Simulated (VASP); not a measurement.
# TiSe (P6_3/mmc) in VASP: a series of runs

The runs below take TiSe through single point, with PBE.

All numbers are computed with VASP 6.6.1; they aren't measurements. Logs are shortened: lines on timing, memory, paths and dates and some standing lists are left out, and cuts for length are marked.

## (1) Starting point

The structure is hexagonal, space group P6_3/mmc (No. 194). The conventional cell has a = 3.559 Å, b = 3.559 Å, c = 6.220 Å, α = 90.00°, β = 90.00°, γ = 120.00°. Ti (site symmetry -3m) is surrounded by 6 Se at 2.58 Å. Se (site symmetry -6m2) has 6 Ti at 2.58 Å as nearest neighbours.

## (2) Single point, PBE, collinear spin, typed start

INCAR reads:

```
PREC = Accurate ; ENCUT = 520
EDIFF = 1E-6 ; ISMEAR = -1
SIGMA = 0.05 ; LREAL = False
LASPH = True ; NELM = 150
ALGO = Fast ; ISIF = 2
LWAVE = False ; LCHARG = True
ISPIN = 2 ; MAGMOM = 1 1 0 0
LORBIT = 11 ; LMAXMIX = 4
GGA = PE ; LELF = True
LVHAR = True ; NBANDS = 30
```

KPOINTS reads:

```
Automatic mesh
0
Gamma
  6 6 3
```

POSCAR reads:

```
TiSe
1.0
    3.5589980900      0.0000000000      0.0000000000
   -1.7794990400      3.0821827600      0.0000000000
    0.0000000000      0.0000000000      6.2200000000
Ti Se
2 2
Direct
    0.0000000000      0.0000000000      0.0000000000
    0.0000000000      0.0000000000      0.5000000000
    0.3333333300      0.6666666700      0.2500000000
    0.6666666700      0.3333333300      0.7500000000
```

Potentials or basis: VASP PAW PBE potentials, release 64 (Ti_sv, Se).

On the command line:

```sh
$ cat potpaw_PBE.64/Ti_sv/POTCAR potpaw_PBE.64/Se/POTCAR > POTCAR
$ mpirun -np 1 vasp_std > vasp.out
```

OUTCAR:

```text
PREC = Accurate
   ENCUT = 520
   EDIFF = 1E-6
   ISMEAR = -1
   LREAL = False
   LASPH = True
   NELM = 150
   ISIF = 2
   ISPIN = 2
   LORBIT = 11
   GGA = PE

 ion  position               nearest neighbor table
   1  0.000  0.000  0.000-   3 2.58   4 2.58   3 2.58   4 2.58   4 2.58   3 2.58
   2  0.000  0.000  0.500-   3 2.58   4 2.58   3 2.58   4 2.58   4 2.58   3 2.58
   3  0.333  0.667  0.250-   1 2.58   2 2.58   1 2.58   2 2.58   1 2.58   2 2.58
   4  0.667  0.333  0.750-   1 2.58   2 2.58   1 2.58   2 2.58   1 2.58   2 2.58

  LATTYP: Found a hexagonal cell.
 ALAT       =     3.5589980900
 C/A-ratio  =     1.7476828711

  Lattice vectors:

 A1 = (   3.5589980900,   0.0000000000,   0.0000000000)
 A2 = (  -1.7794990400,   3.0821827600,   0.0000000000)
 A3 = (   0.0000000000,   0.0000000000,   6.2200000000)

Analysis of symmetry for initial positions (statically):
=====================================================================
 Subroutine PRICEL returns:
 Original cell was already a primitive cell.

 Routine SETGRP: Setting up the symmetry group for a
 hexagonal supercell.

 Subroutine GETGRP returns: Found 24 space group operations
 (whereof 12 operations were pure point group operations)
 out of a pool of 24 trial point group operations.

The static configuration has the point symmetry D_3d.
 The point group associated with its full space group is D_6h.

Analysis of symmetry for dynamics (positions and initial velocities):
=====================================================================
 Subroutine PRICEL returns:
 Original cell was already a primitive cell.

 Routine SETGRP: Setting up the symmetry group for a
 hexagonal supercell.

 Subroutine GETGRP returns: Found 24 space group operations
 (whereof 12 operations were pure point group operations)
 out of a pool of 24 trial point group operations.

The dynamic configuration has the point symmetry D_3d.
 The point group associated with its full space group is D_6h.

Analysis of structural, dynamic, and magnetic symmetry:
=====================================================================
 Subroutine PRICEL returns:
 Original cell was already a primitive cell.

 Routine SETGRP: Setting up the symmetry group for a
 hexagonal supercell.

 Subroutine GETGRP returns: Found 24 space group operations
 (whereof 12 operations were pure point group operations)
 out of a pool of 24 trial point group operations.

The overall configuration has the point symmetry D_3d.
 The point group associated with its full space group is D_6h.

 Subroutine INISYM returns: Found 24 space group operations
 (whereof 12 operations are pure point group operations),
 and found     1 'primitive' translations

----------------------------------------------------------------------------------------

                                     Primitive cell

  volume of cell :      68.2302

  direct lattice vectors                    reciprocal lattice vectors
     3.558998090  0.000000000  0.000000000     0.280977954  0.162222697  0.000000000
    -1.779499040  3.082182760  0.000000000     0.000000000  0.324445394  0.000000000
     0.000000000  0.000000000  6.220000000     0.000000000  0.000000000  0.160771704

  length of vectors
     3.558998090  3.558998089  6.220000000     0.324445394  0.324445394  0.160771704

  position of ions in fractional coordinates (direct lattice)
     0.000000000  0.000000000  0.000000000
     0.000000000  0.000000000  0.500000000
     0.333333330  0.666666670  0.250000000
     0.666666670  0.333333330  0.750000000

  ion indices of the primitive-cell ions
   primitive index   ion index
                 1           1
                 2           2
                 3           3
                 4           4

----------------------------------------------------------------------------------------

 KPOINTS: Automatic mesh

Automatic generation of k-mesh.
 Grid dimensions read from file:
 generate k-points for:    6    6    3

 Generating k-lattice:

  Cartesian coordinates                     Fractional coordinates (reciprocal lattice)
     0.046829659  0.027037116  0.000000000     0.166666667  0.000000000  0.000000000
     0.000000000  0.054074232  0.000000000     0.000000000  0.166666667  0.000000000
     0.000000000  0.000000000  0.053590568     0.000000000  0.000000000  0.333333333

  Length of vectors
     0.054074232  0.054074232  0.053590568

  Shift w.r.t. Gamma in fractional coordinates (k-lattice)
     0.000000000  0.000000000  0.000000000

 Subroutine IBZKPT returns following result:
 ===========================================

 Found     14 irreducible k-points:

 Following reciprocal coordinates:
            Coordinates               Weight
  0.000000  0.000000  0.000000      1.000000
  0.166667 -0.000000  0.000000      6.000000
  0.333333 -0.000000  0.000000      6.000000
  0.500000 -0.000000  0.000000      3.000000
  0.166667  0.166667  0.000000      6.000000
  0.333333  0.166667  0.000000     12.000000
  0.333333  0.333333  0.000000      2.000000
  0.000000  0.000000  0.333333      2.000000
  0.166667 -0.000000  0.333333     12.000000
  0.333333 -0.000000  0.333333     12.000000
  0.500000 -0.000000  0.333333      6.000000
  0.166667  0.166667  0.333333     12.000000
  0.333333  0.166667  0.333333     24.000000
  0.333333  0.333333  0.333333      4.000000
   k-points           NKPTS =     14   k-points in BZ     NKDIM =     14   number of bands    NBANDS=     30
   number of dos      NEDOS =    301   number of ions     NIONS =      4
   total plane-waves  NPLWV =  37632
   dimension x,y,z NGX =    28 NGY =   28 NGZ =   48
   dimension x,y,z NGXF=    56 NGYF=   56 NGZF=   96
   ions per type =               2   2
   NGX,Y,Z   is equivalent  to a cutoff of  13.08, 13.08, 12.83 a.u.
   NGXF,Y,Z  is equivalent  to a cutoff of  26.16, 26.16, 25.66 a.u.
 SYSTEM =  unknown system
   PREC   = accura    normal or accurate (medium, high low for compatibility)
   ISTART =      0    job   : 0-new  1-cont  2-samecut
   ICHARG =      2    charge: 1-file 2-atom 10-const
   ISPIN  =      2    spin polarized calculation?
   LNONCOLLINEAR =      F non collinear calculations
   LSORBIT =      F    spin-orbit coupling
   LASPH  =      T    aspherical Exc in radial PAW
   ENCUT  =  520.0 eV  38.22 Ry    6.18 a.u.   6.62  6.62 11.57*2*pi/ulx,y,z
   NELM   =    150;   NELMIN=  2; NELMDL= -5     # of ELM steps
   EDIFF  = 0.1E-05   stopping-criterion for ELM
   LREAL  =      F    real-space projection
   EDIFFG = 0.1E-04   stopping-criterion for IOM
   NSW    =      0    number of steps for IOM
   IBRION =     -1    ionic relax: 0-MD 1-quasi-New 2-CG
   NFREE  =      0    steps in history (QN), initial steepest desc. (CG)
   ISIF   =      2    stress and relaxation
   ISYM   =      2    0-nonsym 1-usesym 2-fastsym
   POTIM  = 0.5000    time-step for ionic-motion
   TEBEG  =    0.0;   TEEND  =   0.0 temperature during run
   PSTRESS=    0.0 pullay stress
   NELECT =      36.0000    total number of electrons
   NUPDOWN=      -1.0000    fix difference up-down
   EMIN   =  10.00;   EMAX   =-10.00  energy-range for DOS
   EFERMI =   0.00;   METHOD = LEGACY
   ISMEAR =    -1;   SIGMA  =   0.05  broadening in eV -4-tet -1-fermi 0-gaus
   EFERMI_NEDOS =   21; number of points for ismear=-14 and -15
   IALGO  =     68    algorithm
   IMIX   =      4    mixing-type and parameters
     AMIX     =   0.40;   BMIX     =  1.00
     AMIX_MAG =   1.60;   BMIX_MAG =  1.00
  volume/ion in A,a.u.               =      17.06       115.11
  Fermi-wavevector in a.u.,A,eV,Ry     =   1.322869  2.499860 23.809954  1.749982
  Thomas-Fermi vector in A             =   2.452519
   LORBIT       =     11    0 simple, 1 ext, 2 COOP (PROOUT), +10 PAW based schemes
   GGA     = PE    functional components
   LHFCALC =     F    Hartree Fock is set to
   AEXX    =    0.0000 exact exchange contribution
   IVDW    =     0    specifies the selected vdW correction
   LEPSILON=     F    determine dielectric tensor
   LRPA    =     F    only Hartree local field effects (RPA)
 spin polarized calculation
 RMM-DIIS sequential band-by-band and
  energy-cutoff  :      520.00
  volume of cell :       68.23
 maximum number of plane-waves:      1859
 NGX is ok and might be reduce to    28
   NGX = 13   NGY = 13   NGZ = 23

 number of electron      35.9999994 magnetization       0.2445271

 Free energy of the ion-electron system (eV)
  ---------------------------------------------------
  ext. energy  EPLUGINS =         0.00000000
  ---------------------------------------------------
  free energy    TOTEN  =       -26.84328122 eV

  energy without entropy =      -26.80994519  energy(sigma->0) =      -26.82661321

 E-fermi :   8.8253     XC(G=0): -11.3250

 val. band max:        8.8162341343   @ k =   0.1667  -0.0000   0.0000
 cond. band min:       8.8333858272   @ k =   0.1667  -0.0000   0.3333
 fundamental gap:      0.0171516930
 Fermi energy:         8.8253025747

 spin component 1

 k-point     1 :       0.0000    0.0000    0.0000
  band No.  band energies     occupation
      1     -48.5879      1.00000
      2     -48.5675      1.00000
      3     -24.9756      1.00000
      4     -24.8942      1.00000
      5     -24.8942      1.00000
      6     -24.8701      1.00000
[... 22 lines left out ...]
     29      15.8788      0.00000
     30      15.8789      0.00000

 k-point     2 :       0.1667   -0.0000    0.0000
  band No.  band energies     occupation
      1     -48.5860      1.00000
      2     -48.5657      1.00000
      3     -24.9684      1.00000
      4     -24.9190      1.00000
      5     -24.8997      1.00000
      6     -24.8909      1.00000
[... 22 lines left out ...]
     29      16.1097      0.00000
     30      17.3673      0.00000

 k-point     3 :       0.3333   -0.0000    0.0000
  band No.  band energies     occupation
      1     -48.5822      1.00000
      2     -48.5621      1.00000
      3     -24.9691      1.00000
      4     -24.9529      1.00000
      5     -24.9320      1.00000
      6     -24.9109      1.00000
[... 329 lines left out ...]
      6     -24.9071      1.00000
[... 22 lines left out ...]
     29      15.4102      0.00000
     30      16.5363      0.00000

 k-point    14 :       0.3333    0.3333    0.3333
  band No.  band energies     occupation
      1     -48.5743      1.00000
      2     -48.5644      1.00000
      3     -24.9536      1.00000
      4     -24.9536      1.00000
      5     -24.9357      1.00000
      6     -24.9357      1.00000
[... 22 lines left out ...]
     29      14.6290      0.00000
     30      16.8909      0.00000
 Fermi energy:         8.8253025747

 spin component 2

 k-point     1 :       0.0000    0.0000    0.0000
  band No.  band energies     occupation
      1     -48.4962      1.00000
      2     -48.4756      1.00000
      3     -24.8992      1.00000
      4     -24.7945      1.00000
      5     -24.7945      1.00000
      6     -24.7703      1.00000
[... 22 lines left out ...]
     29      15.9228      0.00000
     30      15.9228      0.00000

 k-point     2 :       0.1667   -0.0000    0.0000
  band No.  band energies     occupation
      1     -48.4943      1.00000
      2     -48.4739      1.00000
      3     -24.8919      1.00000
      4     -24.8195      1.00000
      5     -24.8001      1.00000
      6     -24.7912      1.00000
[... 22 lines left out ...]
     29      16.1447      0.00000
     30      17.4113      0.00000

 k-point     3 :       0.3333   -0.0000    0.0000
  band No.  band energies     occupation
      1     -48.4904      1.00000
      2     -48.4703      1.00000
      3     -24.8784      1.00000
      4     -24.8678      1.00000
      5     -24.8325      1.00000
      6     -24.8113      1.00000
[... 352 lines left out ...]
     29      15.4630      0.00000
     30      16.5746      0.00000

 k-point    14 :       0.3333    0.3333    0.3333
  band No.  band energies     occupation
      1     -48.4826      1.00000
      2     -48.4726      1.00000
      3     -24.8542      1.00000
      4     -24.8542      1.00000
      5     -24.8362      1.00000
      6     -24.8362      1.00000
[... 22 lines left out ...]
     29      14.6969      0.00000
     30      16.8646      0.00000

------------------------ aborting loop because EDIFF is reached ----------------------------------------

  FORCE on cell =-STRESS in cart. coord.  units (eV):
  Direction    XX          YY          ZZ          XY          YZ          ZX
  --------------------------------------------------------------------------------------
  -------------------------------------------------------------------------------------
  Total        0.6913981      0.6913981      4.5515688      0.0000000     -0.0000000     -0.0000000
  in kB       16.2353724     16.2353725    106.8796845      0.0000000     -0.0000000     -0.0000000
  external PRESSURE =      46.4501431 kB  Pullay stress =       0.0000000 kB

 VOLUME and BASIS-vectors are now :
 -----------------------------------------------------------------------------
  energy-cutoff  :      520.00
  volume of cell :       68.23
      direct lattice vectors                 reciprocal lattice vectors
     3.558998090  0.000000000  0.000000000     0.280977954  0.162222697  0.000000000
    -1.779499040  3.082182760  0.000000000     0.000000000  0.324445394  0.000000000
     0.000000000  0.000000000  6.220000000     0.000000000  0.000000000  0.160771704

 POSITION                                       TOTAL-FORCE (eV/Angst)
 -----------------------------------------------------------------------------------
      0.00000      0.00000      0.00000        -0.000000      0.000000      0.000000
      0.00000      0.00000      3.11000        -0.000000      0.000000      0.000000
     -0.00000      2.05479      1.55500         0.000000     -0.000000     -0.000000
      1.77950      1.02739      4.66500        -0.000000      0.000000      0.000000
 -----------------------------------------------------------------------------------
    total drift:                               -0.000000      0.000000      0.000000

  FREE ENERGIE OF THE ION-ELECTRON SYSTEM (eV)
  ---------------------------------------------------
  free  energy   TOTEN  =       -26.8432812207 eV

  energy  without entropy=      -26.8099451948  energy(sigma->0) =      -26.82661321

 total charge

# of ion       s       p       d       tot
------------------------------------------
    1        2.147   6.113   2.043  10.303
    2        2.147   6.113   2.043  10.303
    3        1.429   2.473   0.088   3.990
    4        1.429   2.473   0.088   3.990
--------------------------------------------------
tot          7.151  17.174   4.262  28.586

 magnetization (x)

# of ion       s       p       d       tot
------------------------------------------
    1        0.001   0.001   0.094   0.097
    2        0.001   0.001   0.094   0.097
    3       -0.000  -0.005   0.003  -0.002
    4       -0.000  -0.005   0.003  -0.002
--------------------------------------------------
tot          0.002  -0.008   0.194   0.188
```

It took 1.9 min on 1 thread of AMD EPYC 7R13 (Zen 3), shared host; peak memory 0.19 GiB.

Results:

| Quantity | Value |
| --- | --- |
| Free energy | -26.8433 eV |
| Pressure | 4.6 GPa |
| Band gap on the k mesh | none (metal or under the smearing width) |
| Net moment | 0.24 μB per cell |
| Site moments | Ti +0.10; Se -0.00 μB |
| Valence electrons inside the program's atomic spheres | Ti 10.30; Se 3.99 |

Stress tensor (GPa, compression positive):
```
 1.62  0.00  0.00
 0.00  1.62  0.00
 0.00  0.00 10.69
```

Levels at points of the mesh, in eV from the Fermi level:
Spin up:
```csv
k point,band 16,band 17,band 18,band 19,band 20,band 21
"(0.00, 0.00, 0.00)",-1.66,-1.66,-0.49,-0.49,-0.43,-0.43
"(0.50, 0.00, 0.00)",-3.38,-2.04,-0.32,0.68,1.06,1.27
```
Spin down:
```csv
k point,band 14,band 15,band 16,band 17,band 18,band 19,band 20,band 21,band 22,band 23
"(0.00, 0.00, 0.00)",-2.31,-1.85,-1.66,-1.66,-0.37,-0.37,-0.36,-0.36,1.26,1.26
"(0.50, 0.00, 0.00)",-4.90,-4.44,-3.37,-1.98,-0.20,0.75,1.17,1.34,1.50,1.95
```

## (3) Single point, PBE, collinear spin, typed start

INCAR reads:

```
PREC = Accurate
ENCUT = 520
EDIFF = 1E-6
ISMEAR = -1
SIGMA = 0.05
LREAL = F
LASPH = T
NELM = 150
ALGO = Fast
ISIF = 2
LWAVE = F
LCHARG = F
ISPIN = 2
MAGMOM = 1 -1 0 0
LORBIT = 11
LMAXMIX = 4
GGA = PE
NBANDS = 30
```

KPOINTS reads:

```
regular mesh
0
Gamma
  6 6 3
```

POSCAR is that of step 2.

Potentials or basis: VASP PAW PBE potentials, release 64 (Ti_sv, Se).

On the command line:

```sh
$ cat potpaw_PBE.64/Ti_sv/POTCAR potpaw_PBE.64/Se/POTCAR > POTCAR
$ mpirun -np 1 vasp_std > vasp.out
```

Wall time 1.9 min (1 thread of AMD EPYC 7R13 (Zen 3), shared host); peak memory 0.19 GiB.

Results (log left out):

| Property | Result |
| --- | --- |
| Free energy | -26.8431 eV |
| Pressure | 4.6 GPa |
| Band gap on the k mesh | none (metal or under the smearing width) |
| Net moment | 0.00 μB per cell |
| Valence electrons inside the program's atomic spheres | Ti 10.30; Se 3.99 |

Stress tensor (GPa, compression positive):
```
 1.67  0.00  0.00
 0.00  1.67  0.00
 0.00  0.00 10.48
```

Levels at points of the mesh, in eV from the Fermi level:
Spin up:
```csv
k point,band 14,band 15,band 16,band 17,band 18,band 19,band 20,band 21,band 22,band 23
"(0.00, 0.00, 0.00)",-2.31,-1.86,-1.66,-1.66,-0.43,-0.43,-0.39,-0.39,1.20,1.20
"(0.50, 0.00, 0.00)",-4.90,-4.45,-3.37,-2.00,-0.26,0.72,1.12,1.31,1.44,1.92
```
Spin down:
```tsv
k point	band 14	band 15	band 16	band 17	band 18	band 19	band 20	band 21	band 22	band 23
(0.00, 0.00, 0.00)	-2.31	-1.86	-1.66	-1.66	-0.43	-0.43	-0.39	-0.39	1.20	1.20
(0.50, 0.00, 0.00)	-4.90	-4.45	-3.37	-2.00	-0.26	0.72	1.12	1.31	1.44	1.92
```

## (4) Single point, PBE, collinear spin, typed start

INCAR reads:

```
ALGO = Fast
EDIFF = 1E-7
ENCUT = 520
GGA = PE
ISIF = 2
ISMEAR = -1
ISPIN = 2
LASPH = T
LCHARG = F
LMAXMIX = 4
LORBIT = 11
LREAL = F
LWAVE = F
MAGMOM = 1 1 0 0
NBANDS = 30
NELM = 150
PREC = Accurate
SIGMA = 0.05
```

KPOINTS reads:

```
k-points
0
Gamma
  6 6 3
```

POSCAR is that of step 3.

On the command line:

```sh
$ cat potpaw_PBE.64/Ti_sv/POTCAR potpaw_PBE.64/Se/POTCAR > POTCAR
$ mpirun -np 1 vasp_std > vasp.out
```

Wall time 2.4 min (1 thread of AMD EPYC 7R13 (Zen 3), shared host); peak memory 0.2 GiB.

The run converged. Its results:

```
Free energy                                           : -26.8433 eV
Pressure                                              : 4.6 GPa
Band gap on the k mesh                                : none (metal or under the smearing width)
Net moment                                            : 0.24 μB per cell
Site moments                                          : Ti +0.10; Se -0.00 μB
Valence electrons inside the program's atomic spheres : Ti 10.30; Se 3.99
```

Stress tensor (GPa, compression positive):
```
 1.63  0.00  0.00
 0.00  1.63  0.00
 0.00  0.00 10.69
```

Levels at points of the mesh, in eV from the Fermi level:
Spin up:
```tsv
k point	band 16	band 17	band 18	band 19	band 20	band 21
(0.00, 0.00, 0.00)	-1.66	-1.66	-0.49	-0.49	-0.43	-0.43
(0.50, 0.00, 0.00)	-3.38	-2.04	-0.32	0.68	1.06	1.27
```
Spin down:
```
           k point  band 14  band 15  band 16  band 17  band 18  band 19  band 20  band 21  band 22  band 23
(0.00, 0.00, 0.00)    -2.31    -1.85    -1.66    -1.66    -0.37    -0.37    -0.36    -0.36     1.26     1.26
(0.50, 0.00, 0.00)    -4.90    -4.44    -3.37    -1.98    -0.20     0.75     1.17     1.34     1.50     1.95
```
